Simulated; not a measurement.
Na2Au under pressure: fit and missing row

Na2Au, I4/mcm, a = 7.281 Å, c = 5.561 Å. The structure is a COD entry; whether it is the stable form wasn't checked. The program: PBEsol, PAW, 420 eV, Γ-centred 8×8×8 mesh on 6 atoms, Gaussian smearing 0.10 eV; no spin polarisation. Cell and atoms are relaxed at each pressure, and no other structure is tried, so the rows at high pressure may lie past a change of phase.

```tsv
V (Å³/atom)	P (GPa)
?	90.01
13.716	50.02
16.254	25.00
18.791	12.00
21.789	3.97
23.693	1.01
24.567	0.00
25.596	-0.99
```

Task: Take V0 = 24.567 Å³/atom, fit the third-order Birch–Murnaghan form to the other rows, and predict the missing volume.

Result: With the Eulerian strain f = ½[(V0/V)^(2/3) − 1] and y = P/[3f(1 + 2f)^(5/2)], the form is the line y = B0 + 1.5 B0 (B0′ − 4) f. Rows (f, y): 0.23743, 26.58; 0.15851, 26.41; 0.09782, 26.16; 0.04164, 26.02; 0.01222, 25.94; -0.01349, 26.19. Means f = 0.08902, y = 26.217; Σ(Δf)² = 0.04558, ΣΔfΔy = 0.1002; the slope is their ratio. y = 26.02 + 2.197 f GPa, so B0 = 26.0 GPa and B0′ = 4 + 2 × (2.197)/(3 × 26.02) = 4.06. P = 90.01 GPa is met at f = 0.32296 (y = 26.730), so V = V0 (1 + 2f)^(−3/2) = 11.634 Å³/atom. The run gave 11.733 Å³/atom, so the fit is 0.099 Å³/atom too low, 0.71 % of the span of the series, against an rms of 0.007 Å³/atom on the fitted rows. The row lies outside the fitted range. A fourth-order term fitted to the same rows gives P = 88.59 GPa at this row's volume (the line 87.45, the run 90.01), which recovers part of the miss.

The mesh isn't the same in all rows (8×8×8, 10×10×10). Spin–orbit coupling is left out, which can shift energies with elements as heavy as these.

Run times: 8 of the runs behind this (inputs of 6 atoms) took 1.7 to 4.3 min of wall time each (median 2.3 min), on one thread of Arm Neoverse N1 or Arm Neoverse V1. Of these: PBEsol cell relaxation, 1.7 min. Launch command: `dft run input.yaml --threads 1 --pin off --max-ram 2560MiB --backend cpu --events-out ev --progress --plain --runs-dir out`. The hosts were shared, so the times are rough. The program was a development build.
